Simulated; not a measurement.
**Sr3ScB3O9: a run for the field gradients**

```yaml
crystal:
  lattice:
    - [6.0675, 3.5030727583, 3.0613333333]
    - [-6.0675, 3.5030727583, 3.0613333333]
    - [0.0, -7.0061455166, 3.0613333333]
  atoms:
    - { symbol: Sr, position: [0.34853, 0.73845, 0.83867] }
    - { symbol: Sr, position: [0.83867, 0.34853, 0.73845] }
    - { symbol: Sr, position: [0.73845, 0.83867, 0.34853] }
    - { symbol: Sr, position: [0.65147, 0.26155, 0.16133] }
    - { symbol: Sr, position: [0.16133, 0.65147, 0.26155] }
    - { symbol: Sr, position: [0.26155, 0.16133, 0.65147] }
    - { symbol: Sc, position: [0.5, 0.5, 0.5] }
    - { symbol: Sc, position: [0.0, 0.0, 0.0] }
    - { symbol: B, position: [0.9588, 0.7099, 0.6295] }
    - { symbol: B, position: [0.6295, 0.9588, 0.7099] }
    - { symbol: B, position: [0.7099, 0.6295, 0.9588] }
    - { symbol: B, position: [0.0412, 0.2901, 0.3705] }
    - { symbol: B, position: [0.3705, 0.0412, 0.2901] }
    - { symbol: B, position: [0.2901, 0.3705, 0.0412] }
    - { symbol: O, position: [0.0155, 0.7396, 0.8251] }
    - { symbol: O, position: [0.8251, 0.0155, 0.7396] }
    - { symbol: O, position: [0.7396, 0.8251, 0.0155] }
    - { symbol: O, position: [0.9845, 0.2604, 0.1749] }
    - { symbol: O, position: [0.1749, 0.9845, 0.2604] }
    - { symbol: O, position: [0.2604, 0.1749, 0.9845] }
    - { symbol: O, position: [0.1912, 0.4455, 0.9228] }
    - { symbol: O, position: [0.9228, 0.1912, 0.4455] }
    - { symbol: O, position: [0.4455, 0.9228, 0.1912] }
    - { symbol: O, position: [0.8088, 0.5545, 0.0772] }
    - { symbol: O, position: [0.0772, 0.8088, 0.5545] }
    - { symbol: O, position: [0.5545, 0.0772, 0.8088] }
    - { symbol: O, position: [0.4331, 0.4931, 0.2165] }
    - { symbol: O, position: [0.2165, 0.4331, 0.4931] }
    - { symbol: O, position: [0.4931, 0.2165, 0.4331] }
    - { symbol: O, position: [0.5669, 0.5069, 0.7835] }
    - { symbol: O, position: [0.7835, 0.5669, 0.5069] }
    - { symbol: O, position: [0.5069, 0.7835, 0.5669] }
kpoints:
  mp_grid: { grid: [3, 3, 3] }
scf:
  occupations: { method: fermi_dirac, width: 0.02 }
hamiltonian:
  xc: pbe
  pseudopotentials: { kind: nc }
output:
  forces: true
  stress: true
  populations: true
  efg:
    quadrupole_moments_barn: { Sr: 0.305, Sc: -0.22, B: 0.04059, O: -0.02558 }
    contact_densities: true
```

```sh
dft run input.yaml --threads 1 --pin off --max-ram 3072MiB --backend cpu --events-out ev --progress --plain --runs-dir out
```

Question: What happens when this input is run?

Answer: The program refused the input. The program says:

```
Error: output.efg without hamiltonian.pseudopotentials.kind: paw|paw_fr|all_electron or hamiltonian.pseudopotentials.kind: all_electron — the all-electron EFG reconstruction needs the PAW one-centre densities; drop the efg request, or set kind: paw (paw_fr under spin-orbit coupling) (under a functional that reads the kinetic-energy density, kind: paw is refused in some combinations and carries risks of its own in the rest: see hamiltonian.xc for the refusals and hamiltonian.pseudopotentials.kind for the risks, both in the input reference; kind: paw is refused beside gw.static_remainder)
```

Against a sound input the change was `hamiltonian.pseudopotentials`: {kind: paw} → {kind: nc}.

With the sound settings the run converges and gives V_zz (10²¹ V/m²) Sr -4.42 (η 0.52), Sc7 1.34 (η 0.00), Sc8 -1.24 (η 0.00), B 2.58 (η 0.17), O15 -5.77 (η 0.71), O21 -6.13 (η 0.42), among others; a site carries the number of its first atom in the input. The largest force is 0.5 eV/Å, so the atoms aren't at the calculated equilibrium and relaxing them would move these values. Without spin–orbit coupling (the program notes it for Sr) the gradients can shift by some per cent, and by up to a factor of two, as the program warns.
